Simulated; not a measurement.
## Sb2Au (Fm-3m) under several functionals

Plane-wave DFT with scalar-relativistic PAW potentials. The same structure was relaxed (cell and atoms, symmetry kept) in separate runs at each level. No spin polarisation.

Question: How do the levels PBE, PBE+D3(BJ), PBEsol, r2SCAN compare?

Answer:
| level | cutoff (eV) | k mesh | V (Å³/atom) | a (Å) | B0 (GPa) |
| --- | --- | --- | --- | --- | --- |
| PBEsol | 420 | 10×10×10 | 25.885 | 6.772 | – |
| PBE+D3(BJ) | 420 | 10×10×10 | 26.055 | 6.787 | – |
| r2SCAN | 500 | 10×10×10 | 26.638 | 6.837 | 78 |
| PBE | 420 | 10×10×10 | 27.153 | 6.881 | 71 |

The usual order of volumes, PBEsol < PBE, holds here (25.885, 27.153 Å³/atom). As a rule PBEsol, built on the gradient expansion of slowly varying densities, lies between LDA and PBE; PBE's stronger gradient term for exchange weakens bonds. Adding D3 to PBE changes the volume by -4.0 %; the term is attractive, so it pulls cells in. In metals the pairwise form ignores screening by the conduction electrons and often pulls in too far. r2SCAN lies 1.9 % under PBE in volume. B0 goes from 78.1 to 71.4 GPa as the volume grows by 1.9 %; on one curve with B' = 5.0 the volume alone, B ∝ V^(−B'), would give 70.9 GPa, and the rest of the difference is the functional's own stiffness.

Spin–orbit coupling is left out, which can shift energies with elements as heavy as these.

Wall time of the runs with 3 atoms in the input, where recorded: PBE single point (7 runs), 5.6 to 9.7 s each; r2SCAN single point (3 runs), 15 to 16 s each; PBE cell relaxation, 28 s; r2SCAN cell relaxation, 32 s; PBE+D3(BJ) cell relaxation, 38 s; PBEsol cell relaxation, 40 s. They ran on one thread of Arm Neoverse V1 (where recorded). This isn't a like-for-like benchmark. Some hosts were shared, and the program was a development build.
